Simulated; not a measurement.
# InP (P6_3mc): notebook

One crystal, InP, is run at these levels: PBEsol+D3(BJ), PBEsol+D4, BLYP+D3(BJ), BLYP+D4, PBE; tasks: relaxation of cell and atoms, single point.

All numbers are computed with an electronic-structure code; they aren't measurements. Logs are shortened: lines on timing, memory, paths and dates and some standing lists are left out, and cuts for length are marked.

## Step 1: The structure

It takes space group P6_3mc (No. 186, hexagonal). Conventional cell: a = 4.168 Å, b = 4.168 Å, c = 6.840 Å, α = 90.00°, β = 90.00°, γ = 120.00°. In (site symmetry 3m) is surrounded by 4 P at 2.55 to 2.56 Å. P (site symmetry 3m) has 4 In at 2.55 to 2.56 Å as nearest neighbours.

Measurements of this composition are mostly on another form, of space group No. 216.

## Step 2: Relaxation of cell and atoms, PBEsol+D3(BJ)

input.yaml

```yaml
crystal:
  lattice:
    - [4.1681106533, 0.0, 0.0]
    - [-2.0840553266, 3.6096897115, 0.0]
    - [0.0, 0.0, 6.83999007]
  atoms:
    - { symbol: In, position: [0.3333333333, 0.6666666667, 0.00019625] }
    - { symbol: In, position: [0.6666666667, 0.3333333333, 0.50019625] }
    - { symbol: P, position: [0.3333333333, 0.6666666667, 0.37480475] }
    - { symbol: P, position: [0.6666666667, 0.3333333333, 0.87480475] }
hamiltonian:
  xc: pbesol
  pseudopotentials: { kind: paw }
  dispersion: d3bj
kpoints:
  mp_grid: { grid: [7, 7, 4] }
scf:
  occupations: { method: fermi_dirac, width: 0.05 }
output:
  forces: true
  stress: true
relax:
  f_tol: 0.01
  max_steps: 40
  cell: { stress_tol: 0.05 }
```

Potentials or basis: built-in PAW.

Launch:

```sh
dft run input.yaml --threads 2 --pin off --max-ram 5632MiB --backend cpu --events-out ev --progress --plain --runs-dir out
```

Output:

```text
Warning: RAYON_NUM_THREADS=2 ignored (pool sized by the plan → 2); use --threads N
Engine: dft, x86_64-unknown-linux-gnu
Pseudopotentials: kind: paw
Pseudopotential: In, paw, valence charge 13, recommended cutoff 420 eV (normal), In.paw
Pseudopotential: P, paw, valence charge 5, recommended cutoff 420 eV (normal), P.paw
Functional definition: PBEsol
  exchange = pbesol_x
  correlation = pbesol_c
Crystal: 4 atoms, lattice volume = 102.912 Å³
Basis set: ecut = 420 eV, 1985 PW (Γ), exchange–correlation on 60×60×96 points (8 copies of the dense FFT grid, shifted against one another)
Bands: 22, of which v1, the nominal top of the filled ones, is band 18 counted from 1 (17 counted from 0)
Symmetry: 12 space group operations
Space group: P63mc (ITA 186), of the structure as read, at distance tolerance 4.7e-5 Å
k-points: 24 of 196 (time reversal used)
Non-local potential: In, projectors of the file, l = 0: 2, l = 1: 2, l = 2: 2, l = 3: 2
Non-local potential: P, projectors of the file, l = 0: 2, l = 1: 2, l = 2: 2
PAW form: soft (Blöchl's): semilocal exchange-correlation on the pseudo side does not see the compensation charge
PAW frozen core: In, regenerated for the run's functional, and the local potential with it (the file was generated under x = pbe(κ = 0.804, μ = 0.2195149727645171), c = pbe(β = 0.06672455060314922))
PAW frozen core: P, regenerated for the run's functional, and the local potential with it (the file was generated under x = pbe(κ = 0.804, μ = 0.2195149727645171), c = pbe(β = 0.06672455060314922))
PAW one-centre angular grid: In, 590 points (default); XC on 64 Gauss nodes
PAW one-centre angular grid: P, 110 points (default); XC on 64 Gauss nodes
Initial density: superposition of atomic densities (neutral atoms: chi_scale 0, normalization atom), corrected by the library's trained network
Initial wavefunctions: pseudopotential atomic-orbital guess
Functional: x = pbesol(κ = 0.804, μ = 0.12345679012345678), c = pbesol(β = 0.046)
SCF iter   1: F=—  HF=-12532.890973 eV  |F-HF|=—  |Δ(HF+E_count)|=         —  Δρ=5.41e-3  dr2=5.06e-2  ethr=1.77e-3  ⟨swp⟩=7.2  Hψ=2842  notcnv=0
preconditioner: auto → Resta (q_TF=auto, 2.290 Å⁻¹)  ε∞=3.8  [insulator: Δε(μ)=0.517 eV  Ē_g=13.119 eV  σ=0.050 eV  W_gap=0.99  n_scr=22 (ndim 8)  ℏωp=22.0 eV  f_vac=0.034  D(μ)=0.00/eV (n_scr^D=0)  ε∞_Penn≈3.8]
SCF iter   2: F=—  HF=-12532.874210 eV  |F-HF|=—  |Δ(HF+E_count)|=   1.68e-2  Δρ=2.21e-3  dr2=7.95e-3  ethr=1.41e-4  ⟨swp⟩=2.0  Hψ=916  notcnv=0
SCF iter   3: F=—  HF=-12532.872202 eV  |F-HF|=—  |Δ(HF+E_count)|=   2.01e-3  Δρ=5.15e-4  dr2=3.73e-4  ethr=2.21e-5  ⟨swp⟩=3.0  Hψ=1011  notcnv=0
SCF iter   4: F=—  HF=-12532.872304 eV  |F-HF|=—  |Δ(HF+E_count)|=   1.02e-4  Δρ=1.92e-4  dr2=7.37e-5  ethr=1.04e-6  ⟨swp⟩=3.0  Hψ=971  notcnv=0
SCF iter   5: F=—  HF=-12532.872348 eV  |F-HF|=—  |Δ(HF+E_count)|=   4.37e-5  Δρ=4.71e-5  dr2=3.55e-6  ethr=2.05e-7  ⟨swp⟩=2.3  Hψ=819  notcnv=0
SCF iter   6: F=—  HF=-12532.872353 eV  |F-HF|=—  |Δ(HF+E_count)|=   4.97e-6  Δρ=9.35e-6  dr2=1.37e-7  ethr=9.85e-9  ⟨swp⟩=2.6  Hψ=1023  notcnv=0
SCF iter   7: F=-12532.872353 eV  HF=-12532.872353 eV  |F-HF|=5.84e-9  |Δ(HF+E_count)|=   2.79e-7  Δρ=2.61e-6  dr2=8.01e-9  ethr=2.78e-10  ⟨swp⟩=5.0  Hψ=1825  notcnv=0
SCF 1 converged in 7 iterations: F = -12532.872353 eV  dr2 = 8.01e-9
relax step   1: F+E_penalty+E_count = -12532.87235293 eV  Δ(F+E_penalty+E_count) = +0.000e0 eV  max|allowed force component| = 3.816e-3 eV/Å  Δτ_max = 0.0000 Å  P = -2.733 GPa  Ω = 102.912 Å³  (7 SCF iters, dr2 threshold 1.00e-7 eV, accepted)
Crystal: 4 atoms, lattice volume = 97.627 Å³
Basis set: ecut = 420 eV, 1919 PW (Γ), exchange–correlation on 60×60×96 points (8 copies of the dense FFT grid, shifted against one another)
Initial density: handed on by an earlier stage of this run
Initial wavefunctions: those handed on with the density
iter 1 solved again at ethr=2.81e-5 eV; its pass at ethr=3.10e-3 eV (dr2=1.01e-2 eV) is discarded
SCF iter   1: F=—  HF=-12532.911143 eV  |F-HF|=—  |Δ(HF+E_count)|=         —  Δρ=2.35e-3  dr2=9.97e-3  ethr=2.81e-5  ⟨swp⟩=2.0  Hψ=3432  notcnv=0
preconditioner: auto → Resta (q_TF=auto, 2.310 Å⁻¹)  ε∞=3.9  [insulator: Δε(μ)=0.872 eV  Ē_g=13.312 eV  σ=0.050 eV  W_gap=1.00  n_scr=22 (ndim 8)  ℏωp=22.5 eV  f_vac=0.015  D(μ)=0.00/eV (n_scr^D=0)  ε∞_Penn≈3.9]
SCF iter   2: F=—  HF=-12532.908512 eV  |F-HF|=—  |Δ(HF+E_count)|=   2.63e-3  Δρ=1.08e-3  dr2=1.84e-3  ethr=2.77e-5  ⟨swp⟩=2.0  Hψ=664  notcnv=0
SCF iter   3: F=—  HF=-12532.908270 eV  |F-HF|=—  |Δ(HF+E_count)|=   2.42e-4  Δρ=3.10e-4  dr2=1.40e-4  ethr=5.11e-6  ⟨swp⟩=2.0  Hψ=704  notcnv=0
SCF iter   4: F=—  HF=-12532.908326 eV  |F-HF|=—  |Δ(HF+E_count)|=   5.65e-5  Δρ=6.80e-5  dr2=8.14e-6  ethr=3.88e-7  ⟨swp⟩=2.1  Hψ=670  notcnv=0
SCF iter   5: F=—  HF=-12532.908333 eV  |F-HF|=—  |Δ(HF+E_count)|=   6.50e-6  Δρ=2.56e-5  dr2=5.79e-7  ethr=2.26e-8  ⟨swp⟩=2.7  Hψ=1010  notcnv=0
SCF iter   6: F=-12532.908334 eV  HF=-12532.908334 eV  |F-HF|=2.58e-8  |Δ(HF+E_count)|=   1.00e-6  Δρ=3.43e-6  dr2=1.71e-8  ethr=1.11e-9  ⟨swp⟩=5.0  Hψ=1826  notcnv=0
SCF 2 converged in 6 iterations: F = -12532.908334 eV  dr2 = 1.71e-8
relax step   2: F+E_penalty+E_count = -12532.90833402 eV  Δ(F+E_penalty+E_count) = -3.598e-2 eV  max|allowed force component| = 3.566e-3 eV/Å  Δτ_max = 0.0001 Å  P = +0.801 GPa  Ω = 97.627 Å³  energy of the carried Pulay correction = +1.213e-3 eV  (6 SCF iters, dr2 threshold 4.00e-7 eV, accepted)
Crystal: 4 atoms, lattice volume = 98.775 Å³
iter 1 solved again at ethr=1.31e-6 eV; its pass at ethr=3.10e-3 eV (dr2=4.71e-4 eV) is discarded
SCF iter   1: F=—  HF=-12532.910854 eV  |F-HF|=—  |Δ(HF+E_count)|=         —  Δρ=5.43e-4  dr2=5.47e-4  ethr=1.31e-6  ⟨swp⟩=3.0  Hψ=3312  notcnv=0
preconditioner: auto → Resta (q_TF=auto, 2.306 Å⁻¹)  ε∞=3.8  [insulator: Δε(μ)=0.780 eV  Ē_g=13.286 eV  σ=0.050 eV  W_gap=1.00  n_scr=22 (ndim 8)  ℏωp=22.4 eV  f_vac=0.024  D(μ)=0.00/eV (n_scr^D=0)  ε∞_Penn≈3.8]
SCF iter   2: F=—  HF=-12532.910712 eV  |F-HF|=—  |Δ(HF+E_count)|=   1.42e-4  Δρ=2.46e-4  dr2=9.89e-5  ethr=1.31e-6  ⟨swp⟩=2.0  Hψ=679  notcnv=0
SCF iter   3: F=—  HF=-12532.910697 eV  |F-HF|=—  |Δ(HF+E_count)|=   1.45e-5  Δρ=7.24e-5  dr2=7.78e-6  ethr=2.75e-7  ⟨swp⟩=2.0  Hψ=721  notcnv=0
SCF iter   4: F=-12532.910701 eV  HF=-12532.910701 eV  |F-HF|=3.24e-7  |Δ(HF+E_count)|=   3.77e-6  Δρ=1.42e-5  dr2=3.55e-7  ethr=1.11e-9  ⟨swp⟩=4.1  Hψ=2316  notcnv=0
SCF 3 converged in 4 iterations: F = -12532.910701 eV  dr2 = 3.55e-7
relax step   3: F+E_penalty+E_count = -12532.91070138 eV  Δ(F+E_penalty+E_count) = -2.367e-3 eV  max|allowed force component| = 1.518e-4 eV/Å  Δτ_max = 0.0007 Å  P = -0.061 GPa  Ω = 98.775 Å³  energy of the carried Pulay correction = +9.442e-4 eV  (4 SCF iters, dr2 threshold 4.00e-7 eV, accepted)
Crystal: 4 atoms, lattice volume = 98.694 Å³
iter 1 solved again at ethr=5.78e-9 eV; its pass at ethr=3.10e-3 eV (dr2=2.08e-6 eV) is discarded
SCF iter   1: F=—  HF=-12532.910739 eV  |F-HF|=—  |Δ(HF+E_count)|=         —  Δρ=4.02e-5  dr2=2.26e-6  ethr=5.78e-9  ⟨swp⟩=3.0  Hψ=3267  notcnv=0
preconditioner: auto → Resta (q_TF=auto, 2.306 Å⁻¹)  ε∞=3.8  [insulator: Δε(μ)=0.790 eV  Ē_g=13.285 eV  σ=0.050 eV  W_gap=1.00  n_scr=22 (ndim 8)  ℏωp=22.4 eV  f_vac=0.022  D(μ)=0.00/eV (n_scr^D=0)  ε∞_Penn≈3.8]
SCF iter   2: F=—  HF=-12532.910737 eV  |F-HF|=—  |Δ(HF+E_count)|=   1.88e-6  Δρ=1.91e-5  dr2=3.49e-7  ethr=5.78e-9  ⟨swp⟩=2.0  Hψ=671  notcnv=0
SCF iter   3: F=—  HF=-12532.910737 eV  |F-HF|=—  |Δ(HF+E_count)|=   2.33e-8  Δρ=4.86e-6  dr2=1.72e-8  ethr=9.70e-10  ⟨swp⟩=2.0  Hψ=690  notcnv=0
SCF iter   4: F=-12532.910737 eV  HF=-12532.910737 eV  |F-HF|=9.93e-10  |Δ(HF+E_count)|=   8.77e-9  Δρ=9.94e-7  dr2=9.37e-10  ethr=3.88e-11  ⟨swp⟩=5.0  Hψ=1810  notcnv=0
SCF 4 converged in 4 iterations: F = -12532.910737 eV  dr2 = 9.37e-10
relax step   4: F+E_penalty+E_count = -12532.91073702 eV  Δ(F+E_penalty+E_count) = -3.564e-5 eV  max|allowed force component| = 5.569e-4 eV/Å  Δτ_max = 0.0001 Å  P = -0.001 GPa  Ω = 98.694 Å³  energy of the carried Pulay correction = +9.632e-4 eV  (4 SCF iters, dr2 threshold 1.40e-8 eV, accepted)
Initial wavefunctions: pseudopotential atomic-orbital guess (no wavefunctions were taken with the density)
iter 1 solved again at ethr=2.46e-7 eV; its pass at ethr=3.10e-3 eV (dr2=8.87e-5 eV) is discarded
SCF iter   1: F=—  HF=-12532.909815 eV  |F-HF|=—  |Δ(HF+E_count)|=         —  Δρ=5.91e-5  dr2=5.91e-7  ethr=2.46e-7  ⟨swp⟩=4.0  Hψ=4584  notcnv=0
preconditioner: auto → Resta (q_TF=auto, 2.306 Å⁻¹)  ε∞=3.8  [insulator: Δε(μ)=0.789 eV  Ē_g=13.285 eV  σ=0.050 eV  W_gap=1.00  n_scr=22 (ndim 8)  ℏωp=22.4 eV  f_vac=0.022  D(μ)=0.00/eV (n_scr^D=0)  ε∞_Penn≈3.8]
SCF iter   2: F=—  HF=-12532.909811 eV  |F-HF|=—  |Δ(HF+E_count)|=   3.79e-6  Δρ=2.81e-5  dr2=1.27e-7  ethr=1.64e-9  ⟨swp⟩=2.2  Hψ=976  notcnv=0
SCF iter   3: F=—  HF=-12532.909811 eV  |F-HF|=—  |Δ(HF+E_count)|=   1.45e-7  Δρ=6.29e-6  dr2=8.71e-9  ethr=3.52e-10  ⟨swp⟩=2.8  Hψ=983  notcnv=0
SCF iter   4: F=-12532.909811 eV  HF=-12532.909811 eV  |F-HF|=4.73e-11  |Δ(HF+E_count)|=   6.47e-9  Δρ=2.15e-7  dr2=3.12e-11  ethr=1.00e-12  ⟨swp⟩=4.8  Hψ=2672  notcnv=0
SCF 5 converged in 4 iterations: F = -12532.909811 eV  dr2 = 3.12e-11
relax step   5: F+E_penalty+E_count = -12532.90981124 eV  Δ(F+E_penalty+E_count) = +9.258e-4 eV  max|allowed force component| = 5.462e-4 eV/Å  Δτ_max = 0.0000 Å  P = -0.004 GPa  Ω = 98.694 Å³  stress off target by 5.04e-3 GPa  SCF on the basis re-selected at this cell (its energy is not comparable with the rows above)  (4 SCF iters)
basis re-selected at this cell: Δ(F+E_penalty+E_count) = +9.258e-4 eV, ΔP = -0.003 GPa vs the last step (what re-selecting the basis moved, of the pressure what is left beyond the Pulay correction that the steps carried, after the strain that the cell walked since its last selection, with what the two solves' SCF thresholds leave and, on support functions, any second-order correction that the steps lacked; it is no measure of the basis error at this ecutwfc). This SCF's stress stands 5.04e-3 GPa from its target on what of the cell is left free (relax.cell.stress_tol is 5.00e-2 GPa) and its largest allowed force component is 5.46e-4 eV/Å (relax.f_tol is 1.00e-2 eV/Å): within both
SCF converged after 4 iterations
Free energy (F): -12532.909811 eV
Harris-Foulkes:  -12532.909811 eV  (|F-HF|=4.73e-11)
Internal energy: -12532.909806 eV  (E = F + TS)
E sigma→0 (E₀):  -12532.909809 eV
Entropy (-TS):   -0.000005 eV (-0.001 meV/atom)
Fermi energy:    7.611489 eV
--- Per-component energies (eV) ---
  E_band       = -100.478950
  E_kinetic    = 628.709879
  E_local      = -2779.016292  (includes V_loc(G=0)·N_el)
  E_nonlocal   = 805.809341
  E_hartree    = 1094.554919
  E_xc         = -548.950698
  E_vxc        = -321.290073  (∫ρ·V_xc dr)
  E_paw        = -9278.247511  (= ΣΔE_a)
  E_vpaw       = -623.801829  (= ΣTr[D̂ρ^β])
  E_aug_tail   = 0.000058  (compensation charges beyond the density's cutoff)
  E_ewald      = -2455.116557
  E_disp       = -1.216942  (pairwise vdW)
  E_core_change = 0.563997  (= ΣΔE_core)
  E_smearing   = -0.000005  (= −TS)
  E_closure    = 0.000000  (closes the sum)
  Σ components = -12532.909811   (vs F -12532.909811, Δ=0.00e0)
--- Forces (eV/Å), atoms counted from 1 ---
  atom   1  In     0.00000000     0.00000000    -0.00054611
  atom   2  In    -0.00000000    -0.00000000    -0.00054611
  atom   3  P      0.00000000     0.00000000     0.00054632
  atom   4  P     -0.00000000    -0.00000000     0.00054632
  max |Σ_I F_I| component: 4.17e-7 eV/Å
--- Stress (GPa, compression-positive) ---
       -0.005040      -0.000000      -0.000000
       -0.000000      -0.005040       0.000000
       -0.000000       0.000000      -0.001275
  P = ⅓ Tr σ = -0.0038 GPa (-0.038 kbar)
--- Relaxed structure (4 steps of the walk, 4 accepted, 1 SCFs on fresh bases) ---
  F+E_penalty+E_count = -12532.90981124 eV   max|allowed force component| = 5.462e-4 eV/Å   (the final SCF, on the basis selected at the relaxed cell)
  cell:  # Å, volume = 98.6937 Å³
    - [4.109822905352388, -2.8463846962254736e-11, -5.710010978462433e-35]
    - [-2.0549114526515435, 3.5592110411045685, 1.5217541897074182e-34]
    - [4.685146537665085e-35, -2.8110879225990513e-34, 6.7470281456198435]
  atoms:
    - { symbol: In, position: [0.3333333333333333, 0.6666666666666665, 0.00029141319648203086] }
    - { symbol: In, position: [0.6666666666666665, 0.3333333333333333, 0.500291413196482] }
    - { symbol: P, position: [0.3333333333333333, 0.6666666666666665, 0.37470958680351807] }
    - { symbol: P, position: [0.6666666666666665, 0.3333333333333333, 0.8747095868035178] }
```

Run time: 31 s. Hardware: 2 threads of AMD EPYC (Zen 3), shared host; peak memory 0.39 GiB.

What came out:

* Free energy: -12532.9098 eV
* Relaxed volume: 24.67 Å³/atom
* Relaxed cell: a = 4.110 Å, b = 4.110 Å, c = 6.747 Å, α = 90.00°, β = 90.00°, γ = 120.00°
* Space group after relaxing (to 0.05 Å): P6_3mc (No. 186)
* Energy gained by relaxing: 9.4 meV/atom
* Ionic steps: 5
* Pressure after relaxing: 0.0 GPa
* Band gap on the k mesh: 0.79 eV

The path:
```csv
step,energy change (eV),largest force (eV/Å),volume (Å³)
1,0.0000,0.0038,102.91
2,-0.0360,0.0036,97.63
3,-0.0383,0.0002,98.78
4,-0.0384,0.0006,98.69
5,-0.0375,0.0005,98.69
```

Final structure:
```
In P
1.0
     4.10982    0.00000    0.00000
    -2.05491    3.55921    0.00000
     0.00000    0.00000    6.74703
In P
2 2
Direct
  0.33333 0.66667 0.00029
  0.66667 0.33333 0.50029
  0.33333 0.66667 0.37471
  0.66667 0.33333 0.87471
```

Caveat: odd divisions of the mesh miss points on the zone boundary, where band edges often lie, so the gap on the mesh can be too wide; the plane-wave basis is chosen anew once the cell has moved, so the energies of steps on either side of that aren't comparable; spin-orbit coupling is left out, which moves the levels of the heavy elements; the PAW data sets come from PBE, with cores solved anew for the run's functional, which leaves a small shift of forces and pressure. As with any semilocal functional, this PBEsol gap is likely too small.

## Step 3: Relaxation of cell and atoms, PBEsol+D4

Edit input.yaml of step 2 so:

```diff
@@ -13,3 +13,3 @@
   pseudopotentials: { kind: paw }
-  dispersion: d3bj
+  dispersion: d4
 kpoints:
```

Potentials or basis: built-in PAW.

Launch:

```sh
dft run input.yaml --threads 2 --pin off --max-ram 5632MiB --backend cpu --events-out ev --progress --plain --runs-dir out
```

Output:

```text
Warning: RAYON_NUM_THREADS=2 ignored (pool sized by the plan → 2); use --threads N
Engine: dft, x86_64-unknown-linux-gnu
Pseudopotentials: kind: paw
Pseudopotential: In, paw, valence charge 13, recommended cutoff 420 eV (normal), In.paw
Pseudopotential: P, paw, valence charge 5, recommended cutoff 420 eV (normal), P.paw
Functional definition: PBEsol
  exchange = pbesol_x
  correlation = pbesol_c
Crystal: 4 atoms, lattice volume = 102.912 Å³
Basis set: ecut = 420 eV, 1985 PW (Γ), exchange–correlation on 60×60×96 points (8 copies of the dense FFT grid, shifted against one another)
Bands: 22, of which v1, the nominal top of the filled ones, is band 18 counted from 1 (17 counted from 0)
Symmetry: 12 space group operations
Space group: P63mc (ITA 186), of the structure as read, at distance tolerance 4.7e-5 Å
k-points: 24 of 196 (time reversal used)
Non-local potential: In, projectors of the file, l = 0: 2, l = 1: 2, l = 2: 2, l = 3: 2
Non-local potential: P, projectors of the file, l = 0: 2, l = 1: 2, l = 2: 2
PAW form: soft (Blöchl's): semilocal exchange-correlation on the pseudo side does not see the compensation charge
PAW frozen core: In, regenerated for the run's functional, and the local potential with it (the file was generated under x = pbe(κ = 0.804, μ = 0.2195149727645171), c = pbe(β = 0.06672455060314922))
PAW frozen core: P, regenerated for the run's functional, and the local potential with it (the file was generated under x = pbe(κ = 0.804, μ = 0.2195149727645171), c = pbe(β = 0.06672455060314922))
PAW one-centre angular grid: In, 590 points (default); XC on 64 Gauss nodes
PAW one-centre angular grid: P, 110 points (default); XC on 64 Gauss nodes
Initial density: superposition of atomic densities (neutral atoms: chi_scale 0, normalization atom), corrected by the library's trained network
Initial wavefunctions: pseudopotential atomic-orbital guess
Functional: x = pbesol(κ = 0.804, μ = 0.12345679012345678), c = pbesol(β = 0.046)
SCF iter   1: F=—  HF=-12532.500264 eV  |F-HF|=—  |Δ(HF+E_count)|=         —  Δρ=5.41e-3  dr2=5.06e-2  ethr=1.77e-3  ⟨swp⟩=7.2  Hψ=2842  notcnv=0
preconditioner: auto → Resta (q_TF=auto, 2.290 Å⁻¹)  ε∞=3.8  [insulator: Δε(μ)=0.517 eV  Ē_g=13.119 eV  σ=0.050 eV  W_gap=0.99  n_scr=22 (ndim 8)  ℏωp=22.0 eV  f_vac=0.034  D(μ)=0.00/eV (n_scr^D=0)  ε∞_Penn≈3.8]
SCF iter   2: F=—  HF=-12532.483501 eV  |F-HF|=—  |Δ(HF+E_count)|=   1.68e-2  Δρ=2.21e-3  dr2=7.95e-3  ethr=1.41e-4  ⟨swp⟩=2.0  Hψ=916  notcnv=0
[... 54 lines left out ...]
  E_nonlocal   = 805.717705
  E_hartree    = 1099.270140
  E_xc         = -548.610002
  E_vxc        = -320.845116  (∫ρ·V_xc dr)
  E_paw        = -9278.224271  (= ΣΔE_a)
  E_vpaw       = -623.783070  (= ΣTr[D̂ρ^β])
  E_aug_tail   = 0.000058  (compensation charges beyond the density's cutoff)
  E_ewald      = -2446.277281
  E_disp       = -0.799205  (pairwise vdW)
  E_core_change = 0.563997  (= ΣΔE_core)
  E_smearing   = -0.000009  (= −TS)
  E_closure    = 0.000000  (closes the sum)
  Σ components = -12532.502742   (vs F -12532.502742, Δ=0.00e0)
--- Forces (eV/Å), atoms counted from 1 ---
  atom   1  In    -0.00000000    -0.00000000    -0.00029228
  atom   2  In     0.00000000     0.00000000    -0.00029228
  atom   3  P     -0.00000000    -0.00000000     0.00029228
  atom   4  P      0.00000000     0.00000000     0.00029228
  max |Σ_I F_I| component: 1.27e-9 eV/Å
--- Stress (GPa, compression-positive) ---
       -0.029854       0.000000       0.000000
        0.000000      -0.029854       0.000000
        0.000000       0.000000      -0.045797
  P = ⅓ Tr σ = -0.0352 GPa (-0.352 kbar)
--- Relaxed structure (3 steps of the walk, 3 accepted, 1 SCFs on fresh bases) ---
  F+E_penalty+E_count = -12532.50274198 eV   max|allowed force component| = 2.923e-4 eV/Å   (the final SCF, on the basis selected at the relaxed cell)
  cell:  # Å, volume = 99.7670 Å³
    - [4.124722461069232, -2.8567039038494528e-11, 5.710010978363566e-35]
    - [-2.062361230509876, 3.572114434860509, -2.855005489147535e-35]
    - [3.748117230132068e-34, 2.8110879225990513e-34, 6.77122075107073]
  atoms:
    - { symbol: In, position: [0.3333333333333333, 0.6666666666666666, 0.00026554061536036063] }
    - { symbol: In, position: [0.6666666666666667, 0.3333333333333333, 0.5002655406153603] }
    - { symbol: P, position: [0.3333333333333333, 0.6666666666666666, 0.3747354593846396] }
    - { symbol: P, position: [0.6666666666666667, 0.3333333333333333, 0.8747354593846395] }
```

It took 28 s on 2 threads of AMD EPYC (Zen 3), shared host; peak memory 0.39 GiB.

What came out:

| Property | Result |
| --- | --- |
| Free energy | -12532.5027 eV |
| Relaxed volume | 24.94 Å³/atom |
| Relaxed cell | a = 4.125 Å, b = 4.125 Å, c = 6.771 Å, α = 90.00°, β = 90.00°, γ = 120.00° |
| Space group after relaxing (to 0.05 Å) | P6_3mc (No. 186) |
| Energy gained by relaxing | 5.3 meV/atom |
| Ionic steps | 4 |
| Pressure after relaxing | 0.0 GPa |
| Band gap on the k mesh | 0.73 eV |

Step by step:
```
step  energy change (eV)  largest force (eV/Å)  volume (Å³)
   1              0.0000                0.0035       102.91
   2             -0.0205                0.0029        98.92
   3             -0.0218                0.0003        99.77
   4             -0.0211                0.0003        99.77
```

Final structure:
```xyz
4
Lattice="4.1247 0.0000 0.0000 -2.0624 3.5721 0.0000 0.0000 0.0000 6.7712" Properties=species:S:1:pos:R:3 pbc="T T T"
In    0.0000    2.3814    0.0018
In    2.0624    1.1907    3.3874
P     0.0000    2.3814    2.5374
P     2.0624    1.1907    5.9230
```

Caveat: odd divisions of the mesh miss points on the zone boundary, where band edges often lie, so the gap on the mesh can be too wide; the plane-wave basis is chosen anew once the cell has moved, so the energies of steps on either side of that aren't comparable; spin-orbit coupling is left out, which moves the levels of the heavy elements; the PAW data sets come from PBE, with cores solved anew for the run's functional, which leaves a small shift of forces and pressure. A k mesh can miss the band edges.

(Part 1 of 2 ends here.)
